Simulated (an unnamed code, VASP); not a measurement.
# B27P26 (V_P): VASP beside the unnamed code

Aim: how closely do two programs agree when they are given the same cell, functional and k mesh? Of the first pair: The structure shown is the start of the unnamed-code relaxation below; VASP solves that cell, so the two are compared at the walk's first step.

Method: plane waves, with VASP 6.6.1 beside it; r2SCAN, in the unnamed code.

**1. Set-up**

The cell holds 53 atoms: 27 B and 26 P. Its edges and angles: a = 9.912 Å, b = 9.912 Å, c = 9.912 Å, α = 60.0°, β = 60.0°, γ = 60.0°. It derives from BP (BP (F-43m)). Nearest the centre at fractional (0.250, 0.583, 0.583): B9 at 1.97 Å, B15 at 2.00 Å, B18 at 2.03 Å, B17 at 2.07 Å, P50 at 3.26 Å, P33 at 3.26 Å, P34 at 3.30 Å, P30 at 3.30 Å. The cell carries charge +3.

**2. The unnamed code: relaxation, r2SCAN**

The unnamed code runs on its PAW soft_1 files.

The two programs are compared at the cell with which this relaxation starts, whose forces are those of its first step.

input.yaml reads:

```yaml
crystal:
  lattice:
    - [0.0, 7.00869291, 7.00869291]
    - [7.00869291, 0.0, 7.00869291]
    - [7.00869291, 7.00869291, 0.0]
  atoms:
    - { symbol: B, position: [0.0, 0.0, 0.0] }
    - { symbol: P, position: [0.25, 0.25, 0.25] }
    - { symbol: B, position: [0.0, 0.0, 0.33333333] }
    - { symbol: P, position: [0.25, 0.25, 0.58333333] }
    - { symbol: B, position: [0.0, 0.0, 0.66666667] }
    - { symbol: P, position: [0.25, 0.25, 0.91666667] }
    - { symbol: B, position: [0.0, 0.33333333, 0.0] }
    - { symbol: P, position: [0.25, 0.58333333, 0.25] }
    - { symbol: B, position: [0.0, 0.33333333, 0.33333333] }
    - { symbol: B, position: [0.0, 0.33333333, 0.66666667] }
    - { symbol: P, position: [0.25, 0.58333333, 0.91666667] }
    - { symbol: B, position: [0.0, 0.66666667, 0.0] }
    - { symbol: P, position: [0.25, 0.91666667, 0.25] }
    - { symbol: B, position: [0.0, 0.66666667, 0.33333333] }
    - { symbol: P, position: [0.25, 0.91666667, 0.58333333] }
    - { symbol: B, position: [0.0, 0.66666667, 0.66666667] }
    - { symbol: P, position: [0.25, 0.91666667, 0.91666667] }
    - { symbol: B, position: [0.33333333, 0.0, 0.0] }
    - { symbol: P, position: [0.58333333, 0.25, 0.25] }
    - { symbol: B, position: [0.33333333, 0.0, 0.33333333] }
    - { symbol: P, position: [0.58333333, 0.25, 0.58333333] }
    - { symbol: B, position: [0.33333333, 0.0, 0.66666667] }
    - { symbol: P, position: [0.58333333, 0.25, 0.91666667] }
    - { symbol: B, position: [0.33333333, 0.33333333, 0.0] }
    - { symbol: P, position: [0.58333333, 0.58333333, 0.25] }
    - { symbol: B, position: [0.33333333, 0.33333333, 0.33333333] }
    - { symbol: P, position: [0.58333333, 0.58333333, 0.58333333] }
    - { symbol: B, position: [0.33333333, 0.33333333, 0.66666667] }
    - { symbol: P, position: [0.58333333, 0.58333333, 0.91666667] }
    - { symbol: B, position: [0.33333333, 0.66666667, 0.0] }
    - { symbol: P, position: [0.58333333, 0.91666667, 0.25] }
    - { symbol: B, position: [0.33333333, 0.66666667, 0.33333333] }
    - { symbol: P, position: [0.58333333, 0.91666667, 0.58333333] }
    - { symbol: B, position: [0.33333333, 0.66666667, 0.66666667] }
    - { symbol: P, position: [0.58333333, 0.91666667, 0.91666667] }
    - { symbol: B, position: [0.66666667, 0.0, 0.0] }
    - { symbol: P, position: [0.91666667, 0.25, 0.25] }
    - { symbol: B, position: [0.66666667, 0.0, 0.33333333] }
    - { symbol: P, position: [0.91666667, 0.25, 0.58333333] }
    - { symbol: B, position: [0.66666667, 0.0, 0.66666667] }
    - { symbol: P, position: [0.91666667, 0.25, 0.91666667] }
    - { symbol: B, position: [0.66666667, 0.33333333, 0.0] }
    - { symbol: P, position: [0.91666667, 0.58333333, 0.25] }
    - { symbol: B, position: [0.66666667, 0.33333333, 0.33333333] }
    - { symbol: P, position: [0.91666667, 0.58333333, 0.58333333] }
    - { symbol: B, position: [0.66666667, 0.33333333, 0.66666667] }
    - { symbol: P, position: [0.91666667, 0.58333333, 0.91666667] }
    - { symbol: B, position: [0.66666667, 0.66666667, 0.0] }
    - { symbol: P, position: [0.91666667, 0.91666667, 0.25] }
    - { symbol: B, position: [0.66666667, 0.66666667, 0.33333333] }
    - { symbol: P, position: [0.91666667, 0.91666667, 0.58333333] }
    - { symbol: B, position: [0.66666667, 0.66666667, 0.66666667] }
    - { symbol: P, position: [0.91666667, 0.91666667, 0.91666667] }
  host:
    repeats: [3, 3, 3]
    atoms:
      - { symbol: B, position: [0.0, 0.0, 0.0] }
      - { symbol: P, position: [0.75, 0.75, 0.75] }
total_charge: 3
basis:
  ecutwfc: 500
  xc_grid: 2
hamiltonian:
  xc: r2scan
  pseudopotentials: { kind: paw, paw: { folder: soft_1 } }
kpoints:
  mp_grid: { grid: [2, 2, 2], shift: [0.5, 0.5, 0.5] }
scf:
  occupations: { method: fixed }
  max_iter: 80
output:
  forces: true
  charged_corrections:
    epsilon: 9.31
    static_epsilon: 9.42
    defect_position: [0.25, 0.583333, 0.583333]
relax:
  f_tol: 0.02
  max_steps: 80
  random_displacement: { amplitude: 0.05, seed: 9830 }
checkpoint:
  write: "../qp3.relax.run"
  compress: false
  write_wavefunctions: true
  write_every: 100000
```

On the command line:

```bash
$ dft run input.yaml --threads 4 --pin off --max-ram 7536MiB --backend cpu --events-out ev --progress --plain --runs-dir out
```

Numbers of over 12 decimals in the logs are rounded to 6 here.

The program printed:

```text
Engine: dft, aarch64-unknown-linux-gnu
Pseudopotentials: kind: paw
Pseudopotential: B, paw, valence charge 3, recommended cutoff 500 eV (meta_gga), soft_1/B.paw
Pseudopotential: P, paw, valence charge 5, recommended cutoff 500 eV (meta_gga), soft_1/P.paw
Functional definition: r2SCAN
  parameter k0 = 0.174
  parameter k1 = 0.065
  parameter a1 = 4.9479
  exchange = r2scan_x(k0 = k0, k1 = k1, a1 = a1)
  correlation = r2scan_c
Crystal: 53 atoms, lattice volume = 688.559 Å³
Basis set: ecut = 500 eV, 17477 PW (Γ), exchange–correlation on 150×150×150 points (8 copies of the dense FFT grid, shifted against one another)
Bands: 157, of which v1, the nominal top of the filled ones, is band 104 counted from 1 (103 counted from 0)
Symmetry: 1 space group operations
k-points: 4 of 8 (time reversal used)
Non-local potential: B, projectors of the file, l = 0: 2, l = 1: 2, l = 2: 1
Non-local potential: P, projectors of the file, l = 0: 2, l = 1: 2, l = 2: 1
PAW form: soft (Blöchl's): semilocal exchange-correlation on the pseudo side does not see the compensation charge
PAW frozen core: B, regenerated for the run's functional (the file was generated under x = pbe(κ = 0.804, μ = 0.219515), c = pbe(β = 0.066725))
PAW frozen core: P, regenerated for the run's functional (the file was generated under x = pbe(κ = 0.804, μ = 0.219515), c = pbe(β = 0.066725))
PAW one-centre angular grid: B, 302 points (default); XC on 223 of its mesh's 2233 points in the sphere
PAW one-centre angular grid: P, 302 points (default); XC on 160 Gauss nodes
Initial density: superposition of atomic densities (chi_scale 0.1, normalization cell, long waves kept (reshape's long-wave potential 0.02 eV rms))
Initial wavefunctions: pseudopotential atomic-orbital guess
Functional: x = r2scan, c = r2scan; τ floored in thin density (d = 2e-4 eV/Å³)
SCF iter   1: F=—  HF=-24012.126178 eV  |F-HF|=—  |Δ(HF+E_count)|=         —  Δρ=7.44e-2  dr2=4.57e1  dr2_τ=3.91e0  ethr=3.10e-3  ⟨swp⟩=5.0  Hψ=2289  notcnv=0  defer=196
preconditioner: auto → Resta (q_TF=auto, 2.235 Å⁻¹)  ε∞=4.5  [insulator: Δε(μ)=0.112 eV  Ē_g=10.906 eV  n_scr=136 (ndim 8)  ℏωp=20.4 eV  f_vac=0.000  ε∞_Penn≈4.5]
SCF iter   2: F=—  HF=-24004.371868 eV  |F-HF|=—  |Δ(HF+E_count)|=    7.75e0  Δρ=3.62e-2  dr2=8.62e0  dr2_τ=2.23e-1  ethr=3.10e-3  ⟨swp⟩=3.0  Hψ=1098  notcnv=0  defer=202
SCF iter   3: F=—  HF=-24003.901846 eV  |F-HF|=—  |Δ(HF+E_count)|=   4.70e-1  Δρ=1.35e-2  dr2=2.50e0  dr2_τ=6.64e-2  ethr=3.10e-3  ⟨swp⟩=3.0  Hψ=715  notcnv=0  defer=204
SCF iter   4: F=—  HF=-24003.821453 eV  |F-HF|=—  |Δ(HF+E_count)|=   8.04e-2  Δρ=3.34e-3  dr2=1.76e-1  dr2_τ=5.53e-3  ethr=1.20e-3  ⟨swp⟩=2.8  Hψ=683  notcnv=0  defer=203
SCF iter   5: F=—  HF=-24003.821362 eV  |F-HF|=—  |Δ(HF+E_count)|=   9.09e-5  Δρ=1.31e-3  dr2=2.60e-2  dr2_τ=3.58e-4  ethr=8.48e-5  ⟨swp⟩=2.8  Hψ=693  notcnv=0  defer=204
SCF iter   6: F=—  HF=-24003.821126 eV  |F-HF|=—  |Δ(HF+E_count)|=   2.36e-4  Δρ=3.59e-4  dr2=3.36e-3  dr2_τ=8.14e-5  ethr=1.25e-5  ⟨swp⟩=3.5  Hψ=798  notcnv=0  defer=204
SCF iter   7: F=—  HF=-24003.820559 eV  |F-HF|=—  |Δ(HF+E_count)|=   5.67e-4  Δρ=1.15e-4  dr2=3.09e-4  dr2_τ=6.06e-6  ethr=1.62e-6  ⟨swp⟩=2.5  Hψ=874  notcnv=0  defer=204
SCF iter   8: F=—  HF=-24003.820533 eV  |F-HF|=—  |Δ(HF+E_count)|=   2.57e-5  Δρ=4.45e-5  dr2=4.97e-5  dr2_τ=9.08e-7  ethr=1.48e-7  ⟨swp⟩=2.0  Hψ=699  notcnv=0  defer=204
SCF iter   9: F=-24003.820528 eV  HF=-24003.820531 eV  |F-HF|=2.91e-6  |Δ(HF+E_count)|=   1.52e-6  Δρ=1.42e-5  dr2=4.74e-6  dr2_τ=1.16e-7  ethr=4.81e-9  ⟨swp⟩=5.8  Hψ=2036  notcnv=0
SCF 1 converged in 9 iterations: F = -24003.820528 eV  dr2 = 4.74e-6
  greatest PAW one-centre occupation: 0.761 electrons in one spin orbital (limit 2), on the P atom at site 38 (counted from 0), in its partial waves of l = 0
relax step   1: F+E_penalty+E_count = -24003.82052848 eV  Δ(F+E_penalty+E_count) = +0.000e0 eV  max|allowed force component| = 1.726e0 eV/Å  Δτ_max = 0.0000 Å  (9 SCF iters, dr2 threshold 1.00e-5 eV, accepted)
Initial density: handed on by an earlier stage of this run
Initial wavefunctions: those handed on with the density
iter 1 solved again at ethr=9.66e-4 eV; its pass at ethr=3.10e-3 eV (dr2=2.01e0 eV) is discarded
SCF iter   1: F=—  HF=-24006.090727 eV  |F-HF|=—  |Δ(HF+E_count)|=         —  Δρ=1.09e-2  dr2=2.01e0  dr2_τ=1.98e-1  ethr=9.66e-4  ⟨swp⟩=1.0  Hψ=2284  notcnv=0  defer=199
preconditioner: auto → Resta (q_TF=auto, 2.235 Å⁻¹)  ε∞=4.6  [insulator: Δε(μ)=0.086 eV  Ē_g=10.747 eV  n_scr=136 (ndim 8)  ℏωp=20.4 eV  f_vac=0.000  ε∞_Penn≈4.6]
SCF iter   2: F=—  HF=-24005.896509 eV  |F-HF|=—  |Δ(HF+E_count)|=   1.94e-1  Δρ=5.20e-3  dr2=2.47e-1  dr2_τ=5.07e-3  ethr=9.66e-4  ⟨swp⟩=3.2  Hψ=630  notcnv=0  defer=204
[...]
k-point 2: bands = [... 100 lower, 6.3378, 6.5213, 6.7719, 7.0463, 7.8385, 8.6101, 9.3155, 9.4508, ... 49 higher]
  k-point 3: bands = [... 100 lower, 6.3425, 6.4923, 6.7645, 7.0080, 7.8381, 8.6138, 9.3171, 9.4467, ... 49 higher]
--- Relaxed structure (10 steps of the walk, 9 accepted, 0 SCFs on fresh bases) ---
  F+E_penalty+E_count = -24007.10418476 eV   max|allowed force component| = 1.023e-2 eV/Å
  atoms:
    - { symbol: B, position: [-0.000587264, -0.0001055, 0.000383716] }
    - { symbol: P, position: [0.251819, 0.249465, 0.249343] }
    - { symbol: B, position: [-0.000420248, -0.000776968, 0.332195] }
    - { symbol: P, position: [0.249955, 0.249348, 0.581585] }
    - { symbol: B, position: [-0.000738056, -0.000764871, 0.669226] }
    - { symbol: P, position: [0.249705, 0.249841, 0.918923] }
    - { symbol: B, position: [-0.000334216, 0.331984, -0.000631645] }
    - { symbol: P, position: [0.249982, 0.581580, 0.249356] }
    - { symbol: B, position: [6.890416920837805e-5, 0.332931, 0.333402] }
    - { symbol: B, position: [-0.00064356, 0.331937, 0.669053] }
    - { symbol: P, position: [0.250149, 0.581696, 0.918854] }
    - { symbol: B, position: [-0.000744514, 0.668836, -0.000465037] }
    - { symbol: P, position: [0.249659, 0.918825, 0.249981] }
    - { symbol: B, position: [-0.000730427, 0.668688, 0.332324] }
    - { symbol: P, position: [0.250050, 0.918903, 0.581638] }
    - { symbol: B, position: [-0.050605, 0.683530, 0.683456] }
    - { symbol: P, position: [0.250512, 0.916542, 0.916572] }
    - { symbol: B, position: [0.335879, -0.00218051, -0.00196743] }
    - { symbol: P, position: [0.585624, 0.248848, 0.248867] }
    - { symbol: B, position: [0.336040, -0.000862598, 0.332389] }
    - { symbol: P, position: [0.587225, 0.249587, 0.581525] }
    - { symbol: B, position: [0.335589, -0.0021304, 0.668515] }
    - { symbol: P, position: [0.585675, 0.248894, 0.916615] }
    - { symbol: B, position: [0.336127, 0.331949, -0.000516623] }
    - { symbol: P, position: [0.587133, 0.581378, 0.249840] }
    - { symbol: B, position: [0.336198, 0.331791, 0.332242] }
    - { symbol: P, position: [0.587530, 0.581235, 0.581307] }
    - { symbol: B, position: [0.351631, 0.281751, 0.683234] }
    - { symbol: P, position: [0.584864, 0.582148, 0.916461] }
    - { symbol: B, position: [0.335566, 0.668100, -0.00173204] }
    - { symbol: P, position: [0.585613, 0.916678, 0.248885] }
    - { symbol: B, position: [0.351520, 0.683154, 0.281914] }
    - { symbol: P, position: [0.584792, 0.916361, 0.582276] }
    - { symbol: B, position: [0.351824, 0.683567, 0.683689] }
    - { symbol: P, position: [0.584694, 0.916475, 0.916634] }
    - { symbol: B, position: [0.666715, -0.00022741, 0.000375949] }
    - { symbol: P, position: [0.918062, 0.249545, 0.249498] }
    - { symbol: B, position: [0.666833, -0.000309693, 0.333087] }
    - { symbol: P, position: [0.918334, 0.249363, 0.582748] }
    - { symbol: B, position: [0.665601, -0.00229954, 0.668440] }
    - { symbol: P, position: [0.917595, 0.249018, 0.916700] }
    - { symbol: B, position: [0.666901, 0.332471, 0.000263308] }
    - { symbol: P, position: [0.918327, 0.582898, 0.249240] }
    - { symbol: B, position: [0.667125, 0.331735, 0.332068] }
    - { symbol: P, position: [0.917534, 0.581393, 0.581440] }
    - { symbol: B, position: [0.666811, 0.331803, 0.669081] }
    - { symbol: P, position: [0.917710, 0.581500, 0.919148] }
    - { symbol: B, position: [0.665607, 0.668103, -0.00198492] }
    - { symbol: P, position: [0.917533, 0.916800, 0.248989] }
    - { symbol: B, position: [0.666730, 0.668603, 0.332278] }
    - { symbol: P, position: [0.917682, 0.919115, 0.581551] }
    - { symbol: B, position: [0.665331, 0.668014, 0.668433] }
    - { symbol: P, position: [0.917563, 0.916900, 0.916752] }
```

Run time: 4 min. Hardware: 4 threads of Arm Neoverse V1, shared host; peak memory 3.1 GiB.

The column dr2 measures how far the density is from self-consistency, as an energy; F and HF (Harris–Foulkes) agree once it is small.

(Part 1 of 2 ends here.)

[Lines on the potential files, build, host, timing and source positions are cut from VASP's logs without a mark.]

[Logs are printed without paths, hosts, clocks, repeated set-up lines and the standing remarks that a program may print on its own settings, such as how far it seeks lower states.]

[Hosts, paths, dates, database ids (printed as entryN), source tags and the programs' standing remarks are cut or masked in the printed files.]

[VASP runs that did not converge can be left out without a line of their own.]
